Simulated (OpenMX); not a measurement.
Crystal: PtRh.

```
CELL_PARAMETERS angstrom
1.37026 0.79112 4.47624
-1.37026 0.79112 4.47624
0.00000 -1.58224 4.47624
ATOMIC_POSITIONS crystal
Pt 0.00000 0.00000 0.00000
Rh 0.50000 0.50000 0.50000
```

The cell comes from a database or a generator and needn't be the stable form of this composition.

Base run:

```yaml
Program: OpenMX 3.8.5
Functional: PBE
Dispersion: D4
Potentials_or_basis: OpenMX 2013 PBE set, Pt7.0-s3p2d2f1, Rh7.0-s3p2d2, grid cutoff 400 Ry
k_mesh: 9 × 9 × 9
Occupations: fermi-dirac, width 0.05 eV
Spin: no spin polarisation
```

Its results: band gap on the k mesh none (metal or under the smearing width); pressure 4.2 GPa.

Problem. The run is repeated on the same cell with these changes: dispersion from D4 to none. What comes out?

Solution. Band gap on the k mesh none (metal or under the smearing width); pressure 12.3 GPa.

Dispersion adds attraction, which lowers the pressure at fixed volume and, as a term added to the energy, leaves the levels alone.

Caveats: the basis of atomic orbitals isn't converged, which shifts pressures, moduli and gaps; pairwise dispersion overbinds metals, which lowers pressure and volume (some runs).

Wall-clock times with 2 atoms in the input: PBE single point, 7.4 min; PBE+D4 single point, 7.5 min. They ran on one thread of Intel Xeon Platinum 8375C (Ice Lake). The times give a sense of scale, and aren't a controlled comparison. The hosts were shared with other jobs.
